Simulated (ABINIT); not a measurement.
The system is ZrS.

```
Zr S
1.0
     0.00000    2.62500    2.62500
     2.62500    0.00000    2.62500
     2.62500    2.62500    0.00000
Zr S
1 1
Direct
  0.00000 0.00000 0.00000
  0.50000 0.50000 0.50000
```

Base run:

```yaml
Program: ABINIT 10.8.3 (patched build)
Functional: PBE
Potentials_or_basis: JTH PAW PBE v2.0
Cutoff: 544 eV
k_mesh: 9 × 9 × 9
Occupations: fermi-dirac, width 0.05 eV
Spin: no spin polarisation
```

Its results: band gap on the k mesh none (metal or under the smearing width); pressure -1.9 GPa.

**Question.** The run is repeated on the same cell with these changes: functional from PBE to revPBE; spin from no spin polarisation to spin-orbit coupling, no magnetisation. What comes out?

**Answer.** Band gap on the k mesh none (metal or under the smearing width); pressure -0.2 GPa.

Several settings changed at once, so the effect can't be laid on one alone.

Caveats: the PAW data sets were made with another functional, which shifts forces and pressure a little (some runs).

Wall time of the runs with 2 atoms in the input: PBE band structure, 60 s; revPBE band structure with spin-orbit coupling, 3.5 min. They ran on one thread of Arm Neoverse V1. Launch command: `abinit run.abi > log 2>&1`. This isn't a like-for-like benchmark. The hosts were shared, so the times are rough.
